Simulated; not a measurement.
# CrBr2 (C2/m): notebook

The runs below take CrBr2 through single point, with PBE.

All numbers are computed with an electronic-structure code; they aren't measurements. Logs are shortened: lines on timing, memory, paths and dates and some standing lists are left out, and cuts for length are marked.

## Step 1: Starting point

The structure is monoclinic, space group C2/m (No. 12). The conventional cell has a = 7.489 Å, b = 3.662 Å, c = 6.507 Å, α = 90.00°, β = 96.41°, γ = 90.00°. Br (site symmetry m) is surrounded by 2 Cr at 2.55 Å. Cr (site symmetry 2/m) is surrounded by 4 Br at 2.55 Å.

The cell is a database's computed one.

## Step 2: Single point, PBE, collinear spin, ferromagnetic start

input.yaml reads:

```yaml
crystal:
  lattice:
    - [3.744669, -1.831055, 0.0]
    - [3.744669, 1.831055, 0.0]
    - [-0.726847, 0.0, 6.465946]
  atoms:
    - { symbol: Br, position: [0.354226, 0.354226, 0.766772] }
    - { symbol: Br, position: [0.645774, 0.645774, 0.233228] }
    - { symbol: Cr, position: [0.0, 0.0, 0.0], spin: 3.0 }
hamiltonian:
  xc: pbe
  pseudopotentials: { kind: paw }
magnetization:
  spin_polarized: true
kpoints:
  mp_grid: { grid: [8, 8, 4] }
scf:
  occupations: { method: gaussian, width: 0.016 }
output:
  forces: true
  stress: true
  eigenvalues: true
  write_density: true
  write_potential: true
  elf: true
  volumetric_format: npy
```

Potentials or basis: built-in PAW.

Started as:

```console
$ dft run input.yaml --threads 2 --pin off --max-ram 5632MiB --backend cpu --events-out ev --progress --plain --runs-dir out
```

The log of the run:

```text
Warning: RAYON_NUM_THREADS=2 ignored (pool sized by the plan → 2); use --threads N
Engine: dft, x86_64-unknown-linux-gnu
Pseudopotentials: kind: paw
Pseudopotential: Br, paw, valence charge 7, recommended cutoff 420 eV (normal), Br.paw
Pseudopotential: Cr, paw, valence charge 14, recommended cutoff 420 eV (normal), Cr.paw
Functional definition: PBE
  parameter kappa = 0.804
  parameter beta = 0.06672455060314922
  exchange = pbe_x(kappa = kappa, mu = beta*pi^2/3)
  correlation = pbe_c(beta = beta)
Crystal: 3 atoms, lattice volume = 88.670 Å³
Basis set: ecut = 420 eV, 1723 PW (Γ), exchange–correlation on 60×60×90 points (8 copies of the dense FFT grid, shifted against one another)
Bands: 20, of which v1, the nominal top of the filled ones, is band 14 counted from 1 (13 counted from 0)
Symmetry: 4 space group operations
Space group: C2/m (ITA 12), of the structure as read, at distance tolerance 4.5e-5 Å
Magnetic group: BNS 12.58 (UNI 65), of the structure as read, at distance tolerance 4.5e-5 Å
k-points: 78 of 256
Non-local potential: Br, projectors of the file, l = 0: 2, l = 1: 2, l = 2: 2
Non-local potential: Cr, projectors of the file, l = 0: 3, l = 1: 2, l = 2: 3, l = 3: 1
PAW form: soft (Blöchl's): semilocal exchange-correlation on the pseudo side does not see the compensation charge
PAW one-centre angular grid: Br, 110 points (default); XC on 64 Gauss nodes
PAW one-centre angular grid: Cr, 590 points (default); XC on 64 Gauss nodes
Initial density: superposition of atomic densities (chi_scale 0.1, normalization cell, long waves kept (reshape's long-wave potential 0.18 eV rms))
Starting moments: Σ|m| = 3 μB on 1 of 3 sites
Initial wavefunctions: pseudopotential atomic-orbital guess
Functional: x = pbe(κ = 0.804, μ = 0.2195149727645171), c = pbe(β = 0.06672455060314922)
SCF iter   1: F=—  HF=-8947.715792 eV  |F-HF|=—  |Δ(HF+E_count)|=         —  Δρ=8.37e-2 (↑8.37e-2 ↓2.64e-2)  dr2=7.83e0  dr2_m=2.20e0  M=4.000 μB ∫|m|=4.304 μB  β_m=0.30  ethr=3.10e-3  ⟨swp⟩=6.4  Hψ=15594  notcnv=0
Mixer restart at iter 1: flushing history
preconditioner: auto → Resta (q_TF=auto, 2.251 Å⁻¹)  ε∞=5.0  [insulator: Δε(μ)=0.330 eV  Ē_g=8.769 eV  σ=0.016 eV  W_gap=1.00  n_scr=22 (ndim 8)  ℏωp=17.6 eV  f_vac=0.077  D(μ)=0.00/eV (n_scr^D=0)  ε∞_Penn≈5.0]
spin=Collinear: Resta preconditioning applied to the charge; magnetization (m = ρ↑ − ρ↓) channel mixes plain (no charge-response kernel on spin).
SCF iter   2: F=—  HF=-8946.263136 eV  |F-HF|=—  |Δ(HF+E_count)|=    1.45e0  Δρ=3.73e-2 (↑3.73e-2 ↓2.48e-2)  dr2=1.33e0  dr2_m=7.04e-1  M=4.000 μB ∫|m|=4.221 μB  β_m=0.41  ethr=3.10e-3  ⟨swp⟩=3.0  Hψ=7740  notcnv=0  defer=212
SCF iter   3: F=—  HF=-8945.962668 eV  |F-HF|=—  |Δ(HF+E_count)|=   3.00e-1  Δρ=1.45e-2 (↑1.45e-2 ↓1.26e-2)  dr2=1.64e-1  dr2_m=1.26e-1  M=4.000 μB ∫|m|=4.204 μB  β_m=0.55  ethr=3.10e-3  ⟨swp⟩=2.1  Hψ=4847  notcnv=0  defer=212
SCF iter   4: F=—  HF=-8946.010804 eV  |F-HF|=—  |Δ(HF+E_count)|=   4.81e-2  Δρ=2.87e-3 (↑2.87e-3 ↓2.16e-3)  dr2=2.70e-2  dr2_m=5.47e-4  M=4.000 μB ∫|m|=4.196 μB  β_m=0.73  ethr=5.85e-4  ⟨swp⟩=2.3  Hψ=5170  notcnv=0  defer=212
SCF iter   5: F=—  HF=-8946.019355 eV  |F-HF|=—  |Δ(HF+E_count)|=   8.55e-3  Δρ=5.26e-4 (↑5.26e-4 ↓3.83e-4)  dr2=8.59e-4  dr2_m=5.51e-5  M=4.000 μB ∫|m|=4.199 μB  β_m=0.87  ethr=9.66e-5  ⟨swp⟩=2.4  Hψ=5184  notcnv=0  defer=212
SCF iter   6: F=—  HF=-8946.020114 eV  |F-HF|=—  |Δ(HF+E_count)|=   7.59e-4  Δρ=2.94e-4 (↑2.94e-4 ↓2.16e-4)  dr2=3.10e-4  dr2_m=3.24e-6  M=4.000 μB ∫|m|=4.199 μB  β_m=0.93  ethr=3.07e-6  ⟨swp⟩=2.0  Hψ=5851  notcnv=0  defer=208
SCF iter   7: F=—  HF=-8946.020244 eV  |F-HF|=—  |Δ(HF+E_count)|=   1.31e-4  Δρ=9.69e-5 (↑9.69e-5 ↓3.49e-5)  dr2=1.50e-5  dr2_m=1.78e-6  M=4.000 μB ∫|m|=4.197 μB  β_m=0.97  ethr=1.11e-6  ⟨swp⟩=2.0  Hψ=5016  notcnv=0  defer=208
SCF iter   8: F=—  HF=-8946.020265 eV  |F-HF|=—  |Δ(HF+E_count)|=   2.12e-5  Δρ=3.62e-5 (↑3.62e-5 ↓1.94e-5)  dr2=3.17e-6  dr2_m=7.32e-8  M=4.000 μB ∫|m|=4.197 μB  β_m=0.98  ethr=5.34e-8  ⟨swp⟩=2.0  Hψ=4472  notcnv=0  defer=208
SCF iter   9: F=—  HF=-8946.020266 eV  |F-HF|=—  |Δ(HF+E_count)|=   9.80e-7  Δρ=3.65e-6 (↑3.48e-6 ↓3.65e-6)  dr2=4.25e-8  dr2_m=4.55e-9  M=4.000 μB ∫|m|=4.197 μB  β_m=0.99  ethr=1.13e-8  ⟨swp⟩=2.4  Hψ=4733  notcnv=0  defer=208
SCF iter  10: F=-8946.020266 eV  HF=-8946.020266 eV  |F-HF|=1.96e-9  |Δ(HF+E_count)|=   1.41e-7  Δρ=3.19e-6 (↑3.19e-6 ↓1.36e-6)  dr2=1.94e-8  dr2_m=9.18e-10  M=4.000 μB ∫|m|=4.197 μB  ethr=1.52e-10  ⟨swp⟩=10.3  Hψ=21916  notcnv=0
SCF 1 converged in 10 iterations: F = -8946.020266 eV  dr2 = 1.94e-8
SCF converged after 10 iterations
Magnetization: 4.0000 μB (16.0000 up, 12.0000 down)
Absolute magnetization: 4.1938 μB (∫|ρ↑−ρ↓|, with the PAW one-centre terms)
Spin contamination: 0.0348 ħ² per cell (⟨S²⟩ above its minimum at these occupations)
Per-site moments (μB) at R_I (Å): [(-0.015196187137353127, 1.0498472339457958), (-0.015196187137353443, 1.049847233945796), (3.506003080213449, 1.0498472339457958)]
Free energy (F): -8946.020266 eV
Harris-Foulkes:  -8946.020266 eV  (|F-HF|=1.96e-9)
Internal energy: -8946.020266 eV  (E = F + TS)
E sigma→0 (E₀):  -8946.020266 eV
Fermi energy:    4.927788 eV
--- Per-component energies (eV) ---
  E_band       = -373.578322
  E_kinetic    = 606.808306
  E_local      = -3157.877027  (includes V_loc(G=0)·N_el)
  E_nonlocal   = 226.694370
  E_hartree    = 1300.935512
  E_xc         = -665.284697
  E_vxc        = -380.676589  (∫ρ·V_xc dr)
  E_paw        = -5693.960768  (= ΣΔE_a)
  E_vpaw       = -270.406502  (= ΣTr[D̂ρ^β])
  E_aug_tail   = 0.000352  (compensation charges beyond the density's cutoff)
  E_ewald      = -1563.336315
  E_smearing   = -0.000000  (= −TS)
  E_closure    = 0.000000  (closes the sum)
  Σ components = -8946.020266   (vs F -8946.020266, Δ=0.00e0)
--- Forces (eV/Å), atoms counted from 1 ---
  atom   1  Br     0.04334704     0.00000000     0.12949268
  atom   2  Br    -0.04334704     0.00000000    -0.12949268
  atom   3  Cr     0.00000000     0.00000000     0.00000000
  max |Σ_I F_I| component: 6.94e-18 eV/Å
--- Stress (GPa, compression-positive) ---
       -0.061253       0.000000      -0.211274
        0.000000      -0.478363       0.000000
       -0.211274       0.000000      -0.125174
  P = ⅓ Tr σ = -0.2216 GPa (-2.216 kbar)
--- Band table (eV; the first three rows and the last of 156) ---
  k-point 0 ↑: bands = ["-67.9426", "-39.4331", "-39.4310", "-39.1251", "-11.1859", "-10.6023", "-0.8014", "0.8475", "0.9857", "2.2788", "2.2870", "2.3662", "3.1246", "3.6008", "3.7314", "4.5403", "5.7135", "7.2700", "8.4570", "11.1507"]
  k-point 1 ↑: bands = ["-67.9426", "-39.4331", "-39.4310", "-39.1251", "-11.1475", "-10.6502", "-0.5856", "0.8607", "1.0006", "1.8811", "2.2489", "2.2563", "3.1616", "3.6003", "3.7371", "4.5780", "5.7529", "7.8188", "8.5246", "11.0498"]
  k-point 2 ↑: bands = ["-67.9426", "-39.4331", "-39.4310", "-39.1251", "-11.1002", "-10.7070", "-0.2909", "0.8745", "1.0229", "1.3698", "2.2170", "2.2256", "3.1766", "3.5997", "3.7408", "4.6092", "5.7922", "8.4867", "8.5839", "10.7843"]
  k-point 77 ↓: bands = ["-64.2122", "-35.9885", "-35.9831", "-34.9683", "-10.8467", "-10.6133", "-0.5761", "0.0784", "1.3275", "1.5657", "1.9268", "1.9847", "6.1409", "7.2233", "7.5100", "7.5757", "7.9046", "9.3495", "9.5997", "11.4374"]
```

It took 6.2 s on 2 threads of Intel Xeon Platinum 8488C (Sapphire Rapids), shared host; peak memory 0.57 GiB.

Results:

```yaml
Free_energy: -8946.0203 eV
Pressure: -0.2 GPa
Largest_force: 0.137 eV/Å
Band_gap_on_the_k_mesh: 0.51 eV, indirect (least direct gap 0.71 eV)
Net_moment: 4.00 μB per cell
Absolute_moment: 4.19 μB per cell
Site_moments: Br -0.02; Cr +3.51 μB
```

Forces on the atoms (eV/Å):
```
Br   0.043  0.000  0.129
Br  -0.043  0.000 -0.129
Cr   0.000  0.000  0.000
```

Caveat: this functional lacks dispersion, which binds the layers, so the pressure and a relaxed spacing across them are unreliable. A k mesh can miss the band edges.

(Part 1 of 2 ends here.)
